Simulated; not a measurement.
# KYS₂: what symmetry allows forces and stress to be

```
CELL_PARAMETERS angstrom
1.87589 1.13657 7.12841
-2.03279 1.15563 7.16862
-0.06194 -2.25040 7.14186
ATOMIC_POSITIONS crystal
K 0.00000 0.00000 0.00000
Y 0.50000 0.50000 0.50000
S 0.22604 0.15509 0.29168
S 0.77396 0.84491 0.70832
```

All numbers below come from an electronic-structure code, DFT PBE, scalar-relativistic, plane waves, PAW.

Settings: cutoff 420 eV, Γ-centred mesh 9×9×9 on the computed 4-atom cell, Gaussian smearing of 0.02 eV; no spin polarisation.

This distorted cell has space group P-1, with 2 operations.

Task: Without a calculation: in which directions can each atom feel a force?

Result: A force must be left unchanged by every operation that keeps its atom in place, so it lies in the space that those operations leave fixed. Atoms that the group maps onto each other feel forces of one size.
| atom | site symmetry | operations at the site | equivalent to atom | allowed force (Cartesian) |
| --- | --- | --- | --- | --- |
| K1 | -1 | 2 | 1 | none |
| Y2 | -1 | 2 | 2 | none |
| S3 | 1 | 1 | 3 | any direction |
| S4 | 1 | 1 | 3 | any direction |

That leaves 3 independent force components of 12. A relaxation in this cell that keeps the symmetry moves the atoms in these directions alone.

Task: And the stress tensor?

Result: It must be invariant under the point group, which leaves 6 independent components.

Task: Do the computed values obey this?

Result: Yes. Forces (eV/Å):
```
K1   0.000  0.000  0.000
Y2   0.000  0.000  0.000
S3  -1.496  2.036  3.392
S4   1.496 -2.036 -3.392
```

Stress (GPa, compression positive, xx yy zz yz xz xy): 20.53 9.28 13.74 7.09 -5.71 -2.68. The program imposes the same operations on density, forces and stress, so this confirms the analysis and is no independent test of the calculation.

The PBE single point behind this (4 atoms in its input) took 32 s (wall time) on one thread (processor not recorded). The program was a development build.
